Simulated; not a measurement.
The system is TePb.

```
CELL_PARAMETERS angstrom
0.00000 3.23100 3.23100
3.23100 0.00000 3.23100
3.23100 3.23100 0.00000
ATOMIC_POSITIONS crystal
Pb 0.00000 0.00000 0.00000
Te 0.50000 0.50000 0.50000
```

Base run:

- Program: an electronic-structure code
- Functional: BLYP
- Potentials or basis: all-electron LAPW, scalar-relativistic
- Cutoff: 179 eV (chosen from the basis error)
- Basis error allowed: 0.001 eV/atom
- k mesh: 7 × 7 × 7
- Occupations: fermi-dirac, width 0.05 eV
- Spin: no spin polarisation

Its results: pressure 5.3 GPa.

Task: After a change of settings the same cell gave: pressure 1.5 GPa. Which change was it?
A. functional from BLYP to RPBE
B. functional from BLYP to r2SCAN
C. functional from BLYP to PBEsol

Result: B.

Runs at the PBE level aren't shown here.

Cost: 4 timed runs behind this (inputs of 2 atoms) took 12 to 19 s of wall time each, on one thread of Arm Neoverse V1 or Arm Neoverse V2. The hosts were shared, and the program was a development build.
